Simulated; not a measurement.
Runs of the program on AlPt. The structure is cubic, space group Pm-3m (No. 221). The conventional cell has a = 3.092 Å, b = 3.092 Å, c = 3.092 Å, α = 90.00°, β = 90.00°, γ = 90.00°. Pt (site symmetry m-3m) has 8 Al at 2.68 Å as nearest neighbours. Around Al (site symmetry m-3m) lie 8 Pt at 2.68 Å. Measurements of this composition are mostly on another form, of space group No. 198.

```tsv
task	level	cell	k mesh	cutoff (eV)	smearing	points for each segment of the path	mesh quality	gap on the mesh (eV)	pressure (GPa)	V0 of scaled cells (Å³/atom)	B0 (GPa)
band structure	HSE06	as given	5 × 5 × 5	420	fermi-dirac 0.05 eV	4	coarse	none	-	-	-
equation of state	PBE0	as given	4 × 4 × 4	420	fermi-dirac 0.05 eV	-	coarse	-	-	14.42	206
single point	PBEsol	as given	9 × 9 × 9	420	gaussian 0.1 eV	-	not flagged	none	-5.8	-	-
equation of state	PBEsol	as given	9 × 9 × 9	420	fermi-dirac 0.05 eV	-	not flagged	-	-	14.33	202
band structure	r2SCAN+rVV10	atoms moved at random, drawn with an rms of 0.05 Å	9 × 9 × 9	500	gaussian 0.01 eV	14	not flagged	none	(a)	-	-
equation of state	PBE0	as given	6 × 6 × 6	420	fermi-dirac 0.05 eV	-	not flagged	-	-	(c)	(b)
equation of state	LDA	as given	9 × 9 × 9	420	fermi-dirac 0.05 eV	-	not flagged	-	-	14.03	214
single point	PBEsol0	as given	5 × 5 × 5	420	fermi-dirac 0.05 eV	-	coarse	none	-	-	-
```

Alike in all rows: potentials or basis built-in PAW; no spin polarisation.

**Question.** Estimate the missing entries.

**Answer.** (a) -5.5; (b) 201; (c) 14.44.

Caveats: some runs use coarse meshes; the PAW data sets come from PBE, with cores solved anew for the run's functional, which leaves a small shift of forces and pressure; pairwise dispersion overbinds metals, which lowers pressure and volume (some runs).

A k mesh can miss the band edges, and the runs leave out spin-orbit coupling on Pt.

A gap of «none» marks a metal or a gap under the smearing width.

Not every run made on this cell is shown here.

Cost: 8 timed runs behind this (inputs of 2 atoms) took 0.57 s to 1.8 min of wall time each (median 13 s), on 2 threads of various AMD EPYC and Intel Xeon processors. For example: PBEsol single point, 0.57 s; LDA equation of state, 5 s; PBEsol equation of state, 5.7 s; PBEsol0 single point, 14 s; PBE0 equation of state (2 runs), 43 to 99 s each; HSE06 band structure, 1.8 min. This isn't a like-for-like benchmark. The hosts were shared, so the times are rough. The program was a development build.
